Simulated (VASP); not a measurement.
## BaSi2 under changes of volume

One of the cells (26.260 Å³/atom); the others are scaled copies at fixed shape and fractional positions:

```xyz
12
Lattice="6.8050 0.0000 0.0000 0.0000 6.8050 0.0000 0.0000 0.0000 6.8050" Properties=species:S:1:pos:R:3 pbc="T T T"
Ba    0.8506    0.8506    0.8506
Ba    5.9543    4.2531    2.5519
Ba    2.5519    5.9543    4.2531
Ba    4.2531    2.5519    5.9543
Si    2.2632    4.5417    1.1392
Si    4.5417    1.1392    2.2632
Si    1.1392    2.2632    4.5417
Si    2.8405    2.8405    2.8405
Si    0.5620    3.9645    6.2430
Si    6.2430    0.5620    3.9645
Si    3.9645    6.2430    0.5620
Si    5.6657    5.6657    5.6657
```

Measurements of this composition are mostly on another form, of space group No. 164.

- Program: VASP 6.6.1
- Functional: PBE
- Potentials or basis: VASP PAW PBE potentials, release 64 (Ba_sv, Si)
- Cutoff: 520 eV
- k mesh: 4 × 4 × 4
- Occupations: fermi-dirac, width 0.05 eV
- Spin: no spin polarisation

```csv
volume (Å³/atom),energy over the lowest point (meV/atom),pressure (GPa),largest force (eV/Å)
24.200,18.27,4.0,0.031
24.715,?,?,?
25.230,1.49,1.3,0.020
26.260,0.00,-0.8,0.011
26.775,4.03,-1.7,0.007
27.290,10.81,-2.5,0.003
```

**Question.** What does the run at 24.715 Å³/atom give?

**Answer.** Energy over the lowest point 7.75 meV/atom; pressure 2.6 GPa; largest force 0.025 eV/Å.

Worked out: A Birch-Murnaghan fit of order 3 (a polynomial in V^(-2/3)) to the other rows has its minimum at 25.85 Å³/atom with B0 = V·E''(V) = 52 GPa and B' = 4.5 at fixed shape and positions, which overstates the stiffness. It gives 7.75 meV/atom at 24.715 Å³/atom, against the run's 7.75, and -dE/dV = 2.6 GPa, against 2.6.

Energies are extrapolated to zero smearing.

Run times: 6 timed runs behind this (PBE equation of state; inputs of 12 atoms) needed 4.9 to 8.5 min of wall time each (median 5.9 min), on one MPI rank of AMD EPYC 7571. Launch command: `mpirun -np 1 vasp_std > vasp.out`. The hosts were shared, so the times are rough.
